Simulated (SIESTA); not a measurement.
Crystal: PbO (Litharge).

```
Pb O
1.0
     3.99000    0.00000    0.00000
     0.00000    3.99000    0.00000
     0.00000    0.00000    5.01000
Pb O
2 2
Direct
  0.50000 0.00000 0.76000
  0.00000 0.50000 0.24000
  0.50000 0.50000 0.00000
  0.00000 0.00000 0.00000
```

Base run:

```yaml
Program: SIESTA 5.4.2
Functional: vdW-DF-cx
Potentials_or_basis: PseudoDojo 0.4 standard (PBE files)
Basis: DZP (energy shift 0.003 Ry; two zetas on semicore shells)
Grid_cutoff: 800 Ry
Energy_shift: 0.003 Ry
k_mesh: 7 × 7 × 6
Occupations: fermi-dirac, width 0.05 eV
Spin: no spin polarisation
```

Its results: band gap on the k mesh 1.38 eV, indirect (least direct gap 2.26 eV); pressure 2.7 GPa; largest force 0.329 eV/Å.

**Question.** After a change of settings the same cell gave: band gap on the k mesh 1.48 eV, indirect (least direct gap 2.37 eV); pressure 9.6 GPa; largest force 0.731 eV/Å. Which change was it?
A. functional from vdW-DF-cx to AM05; potentials or basis from PseudoDojo 0.4 standard (PBE files) to PseudoDojo 0.4 standard (PBEsol files)
B. functional from vdW-DF-cx to PBEsol; potentials or basis from PseudoDojo 0.4 standard (PBE files) to PseudoDojo 0.4 standard (PBEsol files)
C. functional from vdW-DF-cx to LDA; potentials or basis from PseudoDojo 0.4 standard (PBE files) to PseudoDojo 0.4 standard (LDA files)
D. functional from vdW-DF-cx to BLYP

**Answer.** D.

Caveats: the potentials were made for another functional, which shifts forces and pressure; spin-orbit coupling is left out, which as a rule narrows the gap of such compounds by several tenths of an eV; the mesh misses the band edges, which the band path finds closer together; the basis of atomic orbitals isn't converged, which shifts pressures, moduli and gaps.

Not every run made on this cell is shown here.

Cost: 7 timed runs behind this (inputs of 4 atoms) needed 80 s to 3.1 min of wall time each (median 1.8 min), on one thread of various Arm Neoverse and Intel Xeon processors. Among them: AM05 band structure, 80 s; BLYP band structure, 84 s; LDA band structure, 1.7 min; PBEsol band structure, 1.8 min; vdW-DF-cx band structure (2 runs), 2.6 to 3.1 min each. Launch command of the longest: `siesta < PbO.fdf > PbO.out 2>&1`. The times give a sense of scale, and aren't a controlled comparison. The hosts were shared with other jobs.
